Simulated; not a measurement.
## InTe under changes of volume

One of the cells (29.218 Å³/atom); the others are scaled copies at fixed shape and fractional positions:

```xyz
2
Lattice="0.0000 3.0800 3.0800 3.0800 0.0000 3.0800 3.0800 3.0800 0.0000" Properties=species:S:1:pos:R:3 pbc="T T T"
Te    3.0800    3.0800    3.0800
In    0.0000    0.0000    0.0000
```

| Property | Result |
| --- | --- |
| Program | unnamed code |
| Functional | PBE0 |
| Potentials or basis | built-in PAW |
| Cutoff | 420 eV (not typed: the program's choice for these potentials) |
| k mesh | 4 × 4 × 4 |
| Occupations | fermi-dirac, width 0.05 eV |
| Spin | no spin polarisation |

```tsv
volume (Å³/atom)	energy over the lowest point (meV/atom)	pressure (GPa)
27.465	28.80	4.6
28.049	14.77	3.1
28.634	?	?
29.218	0.90	0.7
29.802	0.00	-0.3
30.387	2.59	-1.2
30.971	8.28	-1.9
```

Question: What does the run at 28.634 Å³/atom give?

Answer: Energy over the lowest point 5.64 meV/atom; pressure 1.9 GPa.

Worked out: A Birch-Murnaghan fit of order 3 (a polynomial in V^(-2/3)) to the other rows has its minimum at 29.65 Å³/atom with B0 = V·E''(V) = 50 GPa and B' = 4.8. It gives 5.64 meV/atom at 28.634 Å³/atom, against the run's 5.64, and -dE/dV = 1.9 GPa, against 1.9.

Energies are extrapolated to zero smearing.

Caveats: all runs use coarse meshes; the PAW data sets come from PBE, with cores solved anew for the run's functional, which leaves a small shift of forces and pressure; the thresholds are loose for stress.

Timing: 7 timed runs behind this (PBE0 single point; inputs of 2 atoms) took 13 to 23 s of wall time each (median 17 s), on one NVIDIA H100 GPU, with 2 threads of AMD EPYC 7R13 (Zen 3). The hosts were shared with other jobs. The program was a development build.
